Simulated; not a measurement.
Core-electron binding energies in In2Si2O7

Cell: an entry of the Crystallography Open Database (COD), ions relaxed with PBE at fixed cell; a hole's nearest image is 6.7 Å away.

```cif
data_In2Si2O7
_symmetry_space_group_name_H-M 'Fd-3m:1'
_symmetry_Int_Tables_number 227
_cell_length_a 9.4130
_cell_length_b 9.4130
_cell_length_c 9.4130
_cell_angle_alpha 90.000
_cell_angle_beta 90.000
_cell_angle_gamma 90.000
loop_
_atom_site_label
_atom_site_type_symbol
_atom_site_symmetry_multiplicity
_atom_site_Wyckoff_symbol
_atom_site_fract_x
_atom_site_fract_y
_atom_site_fract_z
In1 In 16 c 0.6250 0.6250 0.1250
Si5 Si 16 d 0.1250 0.1250 0.6250
O9 O 8 a 0.7500 0.7500 0.2500
O11 O 48 f 0.0537 0.2500 0.7500
```

One atom of each set is listed; the run and its k-mesh use a cell of 22 atoms with edges of 6.66, 6.66, 6.66 Å.

Level of theory: DFT, PBE, plane waves and PAW, scalar-relativistic, 420 eV cutoff, Γ-centred 4×4×4 k-points, fixed occupations.

Each value is a total-energy difference between the cell with one core hole and the ground state (ΔSCF), counted from the top of the valence band. The cell with the hole is spin-polarised, as the shell with the hole is left with one unpaired spin. The periodic images are corrected with the calculated ε∞ = 4.19.

Question: What binding energies does the calculation give for In 3d, Si 2p, O 1s?

Answer: 

```csv
line,atom,first shell,E_B (eV),shift from the lowest of its kind (eV),j = l + ½ / j = l − ½ (eV)
In 3d,1,8 O at 2.04–2.37 Å,443.0,–,440.0 / 447.5
Si 2p,5,6 O at 1.79 Å,100.2,–,99.9 / 100.6
O 1s,9,4 In at 2.04 Å,529.3,1.12,–
O 1s,11,"2 Si at 1.79 Å, angle 136°; also 2 In at 2.37 Å",528.2,0.00,–
```

For p, d and f shells E_B is the weighted mean of the two lines, whose splitting comes from the free atom's Dirac orbitals.

The program doubts some values: the cell is too small to check the potential alignment. Shifts between sites are good to a few tenths of an eV; absolute PBE values can be off by an eV or more, and the 3d and 4f lines of heavy atoms by several eV. Multiplets, satellites and widths aren't calculated.

The cell isn't at the calculated equilibrium (pressure 10 GPa in the ground-state run).

Hardware: 1 thread of Intel Xeon Platinum 8488C (Sapphire Rapids) (x86_64; 4 cores open to the job, memory cap 3.0 GiB, no GPU), a shared host with a load of 0.2 a core. Wall time 2.8 min, CPU time 2.8 min, peak memory 0.93 GiB.
